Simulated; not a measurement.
## BaSeO4: field gradients at two levels of theory

Cell: a refined structure from the COD, ions relaxed with PBE at fixed cell.

Space group Pnma (No. 62); a = 8.9930, b = 5.6750, c = 7.3490 Å.

| site | Wyckoff | site symmetry | x | y | z |
| --- | --- | --- | --- | --- | --- |
| Ba | 4c | .m. | 0.1813 | 0.2500 | 0.1591 |
| Se | 4c | .m. | 0.0653 | 0.2500 | 0.6849 |
| O9 | 4c | .m. | 0.9000 | 0.2500 | 0.5870 |
| O13 | 4c | .m. | 0.2060 | 0.2500 | 0.5384 |
| O17 | 8d | 1 | 0.0809 | 0.0127 | 0.8182 |

One atom of each set is listed.

First run. All values are calculated (DFT, PBE, plane waves and PAW, scalar-relativistic, 420 eV cutoff, Γ-centred 3×4×3 k-points, Fermi–Dirac smearing 0.02 eV), not measured.

```tsv
site	V_zz (10²¹ V/m²)	η
Ba	6.94	0.97
Se	-0.94	0.27
O9	16.89	0.01
O13	16.96	0.01
O17	16.30	0.02
```

Second run. The same atoms and settings, except that the functional is r2SCAN and the cutoff is 500 eV.

Q: Given the first result, estimate the second.

A: 

| site | V_zz | η | change of V_zz |
| --- | --- | --- | --- |
| Ba | 7.50 | 0.96 | +0.56 |
| Se | -1.04 | 0.26 | -0.10 |
| O9 | 17.39 | 0.01 | +0.50 |
| O13 | 17.62 | 0.01 | +0.66 |
| O17 | 16.98 | 0.03 | +0.68 |

The largest change of V_zz is on O17, from 16.30 to 16.98. In per cent, |V_zz| changes by +8 on Ba, +11 on Se, +3 to +4 on O (all sites that start above 0.5).

Without spin–orbit coupling (the program notes it for Ba) the gradients can shift by some per cent, and by up to a factor of two, as the program warns.
For the second run: The largest force is 0.7 eV/Å, so the atoms aren't at the calculated equilibrium and relaxing them would move these values.

Cost: of two timed runs behind this (inputs of 24 atoms), the shorter took 97 s of wall time and the longer 3.4 min, on one thread of Arm Neoverse V2. Launch command: `dft run input.yaml --threads 1 --pin off --max-ram 3072MiB --backend cpu --events-out ev --progress --plain --runs-dir out`. The hosts were shared, so the times are rough. The program was a development build.
